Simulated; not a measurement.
Method: DFT PBE, scalar-relativistic, plane waves, PAW, and for the lanthanide a 4f-in-core norm-conserving potential. Cutoff 770 eV, Γ-centred meshes of about 0.25 Å⁻¹ or finer for metals and 0.3 Å⁻¹ for insulators (2π included), Gaussian smearing. No spin polarisation. Cell and atoms relax within the symmetry of the start, first on a coarse mesh.

One candidate of a structure search for ErB2 was a random cell (I-4m2), with a guessed size:

```
Er B
1.0
    -2.06554    2.06554    2.36466
     2.06554   -2.06554    2.36466
     2.06554    2.06554   -2.36466
Er B
1 2
Direct
  0.75000 0.25000 0.50000
  0.86260 0.86260 0.00000
  0.13740 0.13740 0.00000
```

Task: What does it relax into?

Result: It goes from I-4m2 at 13.5 Å³/atom to I4/mmm at 13.6 Å³/atom. Conventional cell: a = 5.082 Å, c = 3.169 Å. Er is surrounded by 4 B at 2.54 Å, 8 B at 2.99 Å and 2 Er at 3.17 Å; around B lie 2 B at 1.58 Å, 2 Er at 2.54 Å and 4 Er at 2.99 Å.

```cif
data_structure
_symmetry_space_group_name_H-M 'P 1'
_symmetry_Int_Tables_number 1
_cell_length_a 3.9273
_cell_length_b 3.9273
_cell_length_c 3.9273
_cell_angle_alpha 99.370
_cell_angle_beta 99.370
_cell_angle_gamma 132.406
_cell_volume 40.92
loop_
_atom_site_label
_atom_site_type_symbol
_atom_site_fract_x
_atom_site_fract_y
_atom_site_fract_z
_atom_site_occupancy
Er1 Er 0.00000 0.00000 0.00000 1
B1 B 0.00000 0.50000 0.50000 1
B2 B 0.50000 0.00000 0.50000 1
```

Task: Compare it with the best structure found for ErB2 at this level.

Result: It lies 0.33 eV/atom above the lowest cell, into which a cell as deposited in COD also relaxes. That cell is of the AlB2 type. Space group P6/mmm (No. 191), hexagonal, a = 3.268 Å, c = 3.790 Å. Er is surrounded by 12 B at 2.67 Å; B is surrounded by 3 B at 1.89 Å and 6 Er at 2.67 Å. Counting B atoms around Er (those within 1.25 times the shortest such distance or 1.15 times the sum of covalent radii; a plus sign parts nearer from farther groups), the guess's end has Er 4+8 and the lowest cell has Er 12. The guess's end holds B–B chains (shortest 1.58 Å); the lowest cell holds B–B nets (shortest 1.89 Å). The lowest cell has 11.7 Å³/atom and no gap on its mesh; the guess's end has none either.

The guess's end is held by its symmetry and can be a saddle point. Forms with larger cells weren't tried and may lie lower. Some types were kept out of the candidates beforehand, so the set may lack a known form.

The lanthanide is trivalent by construction, without f bands, f moments or other valences.

Time and hardware: 5 of the runs behind this (PBE cell relaxation; inputs of 3 atoms) took 39 to 87 s of wall time each (median 46 s), on one thread of Arm Neoverse V2. Launch command: `dft run input.yaml --threads 1 --pin off --max-ram 2816MiB --backend cpu --events-out ev --progress --plain --runs-dir out`. The hosts were shared, so the times are rough. The program was a development build.
